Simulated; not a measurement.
# MoPt: an axial (c/a) deformation path

An exercise on one series of results from a longer session: the logs are not shown, and one member is left open.

Method: DFT PBE, scalar-relativistic, plane waves, PAW.

1 further run of the same task is left out (set aside as unsound or not needed).

## The structure to begin with

The structure is hexagonal, space group P-6m2 (No. 187). Conventional cell: a = 2.821 Å, b = 2.821 Å, c = 4.527 Å, α = 90.00°, β = 90.00°, γ = 120.00°. Mo (site symmetry -6m2) has 6 Pt at 2.79 Å and 6 Mo at 2.82 Å as nearest neighbours. Pt (site symmetry -6m2) is surrounded by 6 Mo at 2.79 Å and 6 Pt at 2.82 Å.

Coordinates:

```cif
data_structure
_symmetry_space_group_name_H-M 'P 1'
_symmetry_Int_Tables_number 1
_cell_length_a 2.8215
_cell_length_b 2.8215
_cell_length_c 4.5271
_cell_angle_alpha 90.000
_cell_angle_beta 90.000
_cell_angle_gamma 120.000
_cell_volume 31.21
loop_
_atom_site_label
_atom_site_type_symbol
_atom_site_fract_x
_atom_site_fract_y
_atom_site_fract_z
_atom_site_occupancy
Mo1 Mo 0.66667 0.33333 0.00000 1
Pt1 Pt 0.33333 0.66667 0.50000 1
```

Source of the structure: the Materials Project (structure only).

Set-up of the first run:

input.yaml reads:

```yaml
crystal:
  lattice:
    - [2.8214747274, 0.0, 0.0]
    - [-1.4107373637, 2.44346879, 0.0]
    - [0.0, 0.0, 4.527088]
  atoms:
    - { symbol: Mo, position: [0.66666667, 0.33333333, 0.0] }
    - { symbol: Pt, position: [0.33333333, 0.66666667, 0.5] }
basis:
  ecutwfc: 420
kpoints:
  mp_grid: { grid: [9, 9, 4] }
hamiltonian:
  xc: pbe
scf:
  occupations: { method: gaussian, width: 0.1 }
output:
  forces: true
  stress: true
  eigenvalues: true
```

Steps of the session up to this table: A first look at the start; The reference: the undisturbed cell on the scan's mesh; ρ = 0.850; Point ρ = 1.200; ρ = 0.920; At ρ = 1.100; At ρ = 0.960; ρ = 1.050.

One table of the session follows, with a row left open; its other results are not shown here.

Collected from the runs (energy zero: the undisturbed cell):

| ρ | ΔE (meV/atom) | pressure (GPa) |
| --- | --- | --- |
| 0.850 | 225.2 | 7.4 |
| 0.920 | 72.9 | 1.4 |
| 0.960 | 21.0 | -0.7 |
| 1.000 | 0.0 | -1.8 |
| 1.050 | ? | ? |
| 1.100 | 74.2 | -0.4 |
| 1.200 | 274.6 | 5.8 |

Estimate the missing values for ρ = 1.050.

Worked estimate for «ΔE (meV/atom)». A straight line through the neighbours (1.000, 0.0) and (1.100, 74.2) gives 0.0 + (74.2 − 0.0) × (1.050 − 1.000) / (1.100 − 1.000) = 37.1; a parabola fitted to 4 rows on both sides gives 20.9.

The run gave: ΔE (meV/atom): 16.8; pressure (GPa): -1.8. In «ΔE (meV/atom)» the line misses by +20.3 and the parabola by +4.1.

Cost: 8 of the runs behind this (PBE single point; inputs of 2 atoms) took 1.7 to 14 s of wall time each (median 13 s), on one thread (processor not recorded). The program was a development build.
